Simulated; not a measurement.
# Cancellation of cutoff errors in CdTe

Method: DFT PBE, scalar-relativistic, plane waves, PAW.

```
CELL_PARAMETERS angstrom
4.62467 0.00000 0.00000
-2.31233 4.00508 0.00000
0.00000 0.00000 10.49998
ATOMIC_POSITIONS crystal
Cd 0.00000 0.49363 0.66667
Cd 0.50637 0.50637 0.00000
Cd 0.49363 0.00000 0.33333
Te 0.00000 0.49712 0.16667
Te 0.50288 0.50288 0.50000
Te 0.49712 0.00000 0.83333
```

The Γ-centred k-mesh is 12×12×4, the occupation rule is Gaussian smearing, 0.1 eV and the spin treatment is unpolarised.

A second cell has all atoms moved and the lattice slightly strained:

```yaml
crystal:
  lattice:
    - [4.63496, 0.04153, -0.01606]
    - [-2.28152, 3.98354, 0.03167]
    - [-0.03647, 0.06198, 10.58207]
  atoms:
    - { symbol: Cd, position: [0.98460, 0.52421, 0.66871] }
    - { symbol: Cd, position: [0.48515, 0.50031, 0.00422] }
    - { symbol: Cd, position: [0.45529, 0.95935, 0.33229] }
    - { symbol: Te, position: [0.97936, 0.52934, 0.16935] }
    - { symbol: Te, position: [0.48642, 0.48464, 0.49684] }
    - { symbol: Te, position: [0.52994, 0.00496, 0.84184] }
```

It ran on a 8×8×4 mesh, another than the first cell's, which shifts the difference by nearly the same amount at every cutoff. Both were run at several values of the cutoff; energies per atom at zero smearing, errors against the largest value (600 eV), which isn't proved converged itself.

```
cutoff error, first cell (meV) error, second cell (meV)
200 eV                 10254.72                  10228.41
250 eV                  1213.90                   1213.58
300 eV                    91.33                     91.65
350 eV                     4.74                      4.75
420 eV                     1.58                      1.60
```

Problem. At the largest value the second cell lies 35.34 meV/atom above the first. What is the error of that difference at each value, and where does each quantity come within 1 meV/atom?

Solution. The error of the difference is the second cell's error less the first's:
```
cutoff difference (meV) its error (meV)
200 eV              9.03           -26.31
250 eV             35.02            -0.31
300 eV             35.65             0.32
350 eV             35.34             0.01
420 eV             35.35             0.01
```

No value below the largest brings the first cell's total energy within 1 meV/atom, while the difference is there from 250 eV on. Most of the error cancels, by a factor of about 390 in the median. A missing short wave mostly misdescribes the region near each nucleus, which both cells share; what doesn't cancel comes largely from the change of volume and bonding.

This form isn't the usual stable structure of the compound.

Run times: 12 timed runs behind this (PBE single point; inputs of 6 atoms) needed 22 s to 2.8 min of wall time each (median 60 s), on one thread of Intel Xeon Platinum 8259CL (Skylake/Cascade Lake). Launch command: `dft run input.yaml --threads 1 --pin off --max-ram 2560MiB --backend cpu --events-out ev --progress --plain --runs-dir out`. The hosts were shared, so the times are rough. The program was a development build.
